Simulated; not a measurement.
Wanted: the native input for a run.

* Task: phonons
* Functional: PBEsol
* Potentials or basis: built-in PAW
* Cutoff: 420 eV (not typed: the program's choice for these potentials)
* k mesh: 5 × 5 × 5
* Occupations: fermi-dirac, width 0.05 eV
* Spin: no spin polarisation

Crystal: InBi.

```xyz
4
Lattice="4.9589 0.0000 0.0000 0.0000 4.9589 0.0000 0.0000 0.0000 4.8396" Properties=species:S:1:pos:R:3 pbc="T T T"
Bi    2.4794    0.0000    2.9434
Bi    0.0000    2.4794    1.8962
In    2.4794    2.4794    0.0000
In    0.0000    0.0000    0.0000
```

These files were run (other wordings do the same):

input.yaml

```yaml
crystal:
  lattice:
    - [4.9589, 0.0, 0.0]
    - [0.0, 4.9589, 0.0]
    - [0.0, 0.0, 4.8396]
  atoms:
    - { symbol: Bi, position: [0.5, 0.0, 0.6082] }
    - { symbol: Bi, position: [0.0, 0.5, 0.3918] }
    - { symbol: In, position: [0.5, 0.5, 0.0] }
    - { symbol: In, position: [0.0, 0.0, 0.0] }
hamiltonian:
  xc: pbesol
  pseudopotentials: { kind: paw }
kpoints:
  mp_grid: { grid: [5, 5, 5] }
scf:
  occupations: { method: fermi_dirac, width: 0.05 }
phonons:
  method: dfpt
```

Potentials or basis: built-in PAW.

Launch:

```bash
$ dft run input.yaml --threads 2 --pin off --max-ram 5120MiB --backend cpu --events-out ev --progress --plain --runs-dir out
```

It gave:

- Band gap on the k mesh: none (metal or under the smearing width)
- Highest phonon frequency at Γ: 118 cm⁻¹

Caveat: spin-orbit coupling is left out, which moves the levels of the heavy elements.

It took 85 s on 2 threads of AMD EPYC (Zen 3), on a shared host, peak memory 0.79 GiB.
